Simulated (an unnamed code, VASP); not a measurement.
One calculation of MgTe, two programs

```
Te Mg
1.0
     0.00000    2.95245    2.95245
     2.95245    0.00000    2.95245
     2.95245    2.95245    0.00000
Te Mg
1 1
Direct
  0.50000 0.50000 0.50000
  0.00000 0.00000 0.00000
```

Change from the starting cell: volume scaled by 0.98.

Alike in both runs: task single point; functional PBE; k mesh 8 × 8 × 8; occupations fermi-dirac, width 0.05 eV; no spin polarisation.

```csv
,VASP,unnamed code
version,VASP 6.6.1,unnamed code
potentials or method,"VASP PAW PBE potentials, release 64 (Te, Mg)",unnamed-code PAW
plane-wave cutoff (eV),520,420
valence electrons in the cell,8,26
```

The unnamed code gave:

- gap on the k mesh at the Fermi level (eV): 0.47
- least direct gap on the mesh (eV): 2.33
- pressure (GPa): 1.8

**Question.** What did VASP give for the same quantities?

**Answer.** gap on the k mesh at the Fermi level (eV): 0.45; least direct gap on the mesh (eV): 2.32; pressure (GPa): 1.7.

With one functional, cell and mesh, what is left measures potentials, basis and numerics. The two sets of potentials don't hold the same shells in valence.

Caveats: spin-orbit coupling is left out, which moves the levels of the heavy elements. A k mesh can miss the band edges.

How long it took:

- unnamed code: 0.92 s of wall time on 2 threads of an AMD EPYC 7R43 (Zen 3), started by `dft run input.yaml --threads 2 --pin off --max-ram 5120MiB --backend cpu --events-out ev --progress --plain --runs-dir out`.

Each run was timed once on a shared host, so it is rough. A time includes anything else that the run computed. The unnamed code was a development build.
